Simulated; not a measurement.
Mo2N: the effect of functional

Mo2N:

```xyz
3
Lattice="1.4408 0.8318 5.0021 -1.4408 0.8318 5.0021 0.0000 -1.6637 5.0021" Properties=species:S:1:pos:R:3 pbc="T T T"
Mo    0.0000    0.0000   11.3614
Mo    0.0000    0.0000    3.6449
N     0.0000    0.0000    0.0000
```

The cell comes from a database or a generator and needn't be the stable form of this composition.

Alike in all runs:

| Item | Value |
| --- | --- |
| Program | unnamed code |
| Task | band structure |
| Potentials or basis | all-electron LAPW, scalar-relativistic |
| Basis error allowed | 0.002 eV/atom |
| k mesh | 11 × 11 × 11 |
| Occupations | fermi-dirac, width 0.05 eV |
| Spin | no spin polarisation |

Problem. One run gave: pressure -7.0 GPa; largest force 0.28 eV/Å. Which functional did it use?
A. LDA
B. r2SCAN
C. PBEsol

Solution. C.

| functional | cutoff | pressure (GPa) | largest force (eV/Å) |
| --- | --- | --- | --- |
| PBEsol | 311 eV (chosen from the basis error) | -7.0 | 0.28 |
| LDA | 310 eV (chosen from the basis error) | -12.3 | 0.38 |
| r2SCAN | 311 eV (chosen from the basis error) | -1.0 | 0.01 |

Wall-clock times with 3 atoms in the input: PBEsol band structure, 33 s; LDA band structure, 34 s; r2SCAN band structure, 38 s. They ran on 2 threads of Arm Neoverse V2. Each time covers all that its run computed. The hosts were shared with other jobs. The program was a development build.
